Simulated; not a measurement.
Level of theory: DFT PBE, scalar-relativistic, plane waves, PAW. All cells share a 420 eV cutoff and Γ-centred k meshes spaced at most about 0.3 Å⁻¹ (2π included). Spin is collinear.

These are static total energies at zero pressure.

Compare these two cells of MnF₂, each relaxed at this level.

1. (opposed moments near 4.2 μB on the magnetic atoms; signs in the order of the file + − 0 0 0 0)

```
CELL_PARAMETERS angstrom
3.48930 -3.48930 0.00000
3.48930 3.48930 0.00000
0.00000 0.00000 3.32143
ATOMIC_POSITIONS crystal
Mn 0.50000 0.50000 0.50000
Mn 0.00000 0.00000 0.00000
F 0.30348 0.69652 0.00000
F 0.80348 0.80348 0.50000
F 0.69652 0.30348 0.00000
F 0.19652 0.19652 0.50000
```

2. (opposed moments near 3.9 μB on the magnetic atoms; signs in the order of the file + − 0 0 0 0)

```
CELL_PARAMETERS angstrom
0.00000 4.58589 4.58589
4.58589 0.00000 4.58589
4.58589 4.58589 0.00000
ATOMIC_POSITIONS crystal
Mn 0.50000 0.50000 0.50000
Mn 0.75000 0.75000 0.75000
F 0.62500 0.62500 0.62500
F 0.62500 0.62500 0.12500
F 0.62500 0.12500 0.62500
F 0.12500 0.62500 0.62500
```

Problem. Which form is favoured at zero pressure, and by what margin per atom?

Solution. Cell 1 is lower, by 104 meV/atom. Cell 1 has the rutile type, space group P4_2/mnm (No. 136), 13.5 Å³/atom and a gap of 2.24 eV on its mesh; cell 2 has the beta-cristobalite type, space group Fd-3m (No. 227), 32.1 Å³/atom and a gap of 2.85 eV. Counting F atoms around Mn (those within 1.25 times the shortest such distance or 1.15 times the sum of covalent radii), cell 1 has Mn 6 and cell 2 has Mn 4. The denser one is the lower, and pressure would at first widen the difference. Origin: cell 1, reached from a Materials Project cell; cell 2, invented.

Kohn–Sham gaps at this level usually fall short of measured ones. No Hubbard U is applied to the 3d shell of Mn. The magnetic state reached may not be the lowest. Cells relaxed within their symmetry can be saddle points. Some structure types and database cells were kept out of the candidates from the start, so a known form may be missing.
